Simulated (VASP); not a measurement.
Here is a VASP 6.6.1 calculation.

The input INCAR:

```
SYSTEM = BAs
ALGO = Normal ; EDIFF = 1E-6
ENCUT = 520 ; GGA = PE
ISIF = 2 ; ISMEAR = 0
LASPH = .TRUE. ; LCHARG = .FALSE.
LREAL = .FALSE. ; LWAVE = .FALSE.
NBANDS = 11 ; NELM = 100
PREC = Accurate ; SIGMA = 0.1
```

Contents of KPOINTS:

```
k-points
0
G
  8 8 8
  0 0 0
```

File POSCAR:

```
BAs
1.0
    2.9615898343      0.0000000000      0.0000000000
   -1.4721633494      2.5697761419      0.0000000000
   -0.7447132424     -1.2848880709      3.5691298545
B As
1 1
Direct
    0.9796430000      0.9834990000      0.0018060000
    0.6685060000      0.3323850000      0.9849990000
```

Potentials or basis: VASP PAW PBE potentials, release 64 (B, As).

Command:

```console
$ cat potpaw_PBE.64/B/POTCAR potpaw_PBE.64/As/POTCAR > POTCAR
$ mpirun -np 1 vasp_std > vasp.out
```

Problem. Estimate the band gap on the k mesh.

Solution. None (metal or under the smearing width).

Problem. Estimate the pressure.

Solution. 79.7 GPa.

Problem. Estimate the largest force.

Solution. 4.606 eV/Å.

Stress tensor (GPa, compression positive):
```
100.49 -15.69   0.84
-15.69 134.53   1.30
  0.84   1.30   3.99
```

Caveat: the cell as given lies far from equilibrium; so large a pressure means that the cell lies far from this level's equilibrium, or that cutoff or potentials fall short; forces of over 1 eV/Å show positions far from the minimum, so gaps and moduli don't describe the material at rest.

Run time: the PBE single point behind this (2 atoms in its input) took 43 s of wall time on one MPI rank of Intel Xeon Platinum 8488C (Sapphire Rapids). The host was shared, so the time is rough.
